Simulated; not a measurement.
**BaFeO3: computed properties**

All numbers below come from DFT PBE, scalar-relativistic, plane waves, PAW.

Cutoff 420 eV; k points 10×10×10 on the computed 5-atom cell (Γ-centred); Gaussian smearing, width 0.10 eV; collinear spin from starting moments 0 3.03 0.17 0.17 0.17 μB.

The structure is relaxed at this level of theory with its symmetry kept. Whether it is the stable form of this composition wasn't checked.

Symmetry: Pm-3m, No. 221, cubic system. The conventional cell has a = 3.947 Å, b = 3.947 Å, c = 3.947 Å, α = 90.00°, β = 90.00°, γ = 90.00°. Ba (site symmetry m-3m) is surrounded by 12 O at 2.79 Å. Around Fe (site symmetry m-3m) lie 6 O at 1.97 Å. Around O (site symmetry 4/mmm) lie 2 Fe at 1.97 Å.

| Item | Value |
| --- | --- |
| Volume per atom | 83.0 bohr³ |
| Formation energy from the elements' standard states (uncorrected) | -1.911 eV/atom |
| Kohn–Sham band gap | none (metal) |
| Density of states at the Fermi level | 1.20 states/eV per cell |
| Löwdin character within 0.5 eV of the Fermi level | Fe 3d 61 %, O 2p 35 % |
| Bader charges (e) | Ba (1 in the cell) 1.55, Fe (1 in the cell) 1.69, O (3 in the cell) -1.08 |
| Total moment | 3.53 μB per cell |
| Site moments (μB; atoms counted from 1 over the whole cell) | Fe (atom 2) 2.75, O (atom 3) 0.16, O (atom 4) 0.16, O (atom 5) 0.16 |

Spin-orbit coupling is left out, which matters for the bands of heavy elements. The cell holds one magnetic atom, so it can only be ferromagnetic; an antiferromagnetic order may lie lower.

Only this magnetic start was tried.

Symmetry holds off the tilts and polar distortions that many cubic perovskites undergo.

Cost: 1 run of about 1.1 core-minutes, on Arm Neoverse V2 (shared hosts).